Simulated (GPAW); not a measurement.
Runs of GPAW 26.7.0 on Ru. Symmetry: P6_3/mmc, No. 194, hexagonal system. Conventional cell: a = 2.706 Å, b = 2.706 Å, c = 4.282 Å, α = 90.00°, β = 90.00°, γ = 120.00°. Ru (site symmetry -6m2) is surrounded by 12 Ru at 2.65 to 2.71 Å. 

| level | gap on the mesh (eV) | pressure (GPa) | relaxed volume (Å³/atom) |
| --- | --- | --- | --- |
| PBEsol+D3(BJ) | none | 0.0 | 12.99 |
| PBEsol | none | 0.1 | (b) |
| PBEsol+D3 | none | 0.0 | 13.01 |
| PBEsol+D3(BJ)+ATM | none | 0.0 | 13.06 |
| PBEsol+D4 | none | 0.0 | (a) |

Alike in all rows: task relaxation of cell and atoms; potentials or basis PAW data sets generated in the run's folder for this functional, pw; no spin polarisation; cell relaxed; k mesh 8 × 8 × 5; cutoff (eV) 600; smearing fermi-dirac 0.05 eV.

Estimate the missing entries.

(a) 13.14; (b) 13.26.

Caveats: the real-space grid changes only in steps as the cell moves; pairwise dispersion overbinds metals, which lowers pressure and volume (some runs).

A k mesh can miss the band edges, and the runs leave out spin-orbit coupling on Ru.

A gap of «none» marks a metal or a gap under the smearing width.

Time and hardware: 5 timed runs behind this (inputs of 2 atoms) took 50 to 66 s of wall time each (median 61 s), on one thread of Arm Neoverse V1. Of these: PBEsol cell relaxation, 50 s; PBEsol+D4 cell relaxation, 66 s. The times give a sense of scale, and aren't a controlled comparison. The hosts were shared with other jobs, which can slow a run.
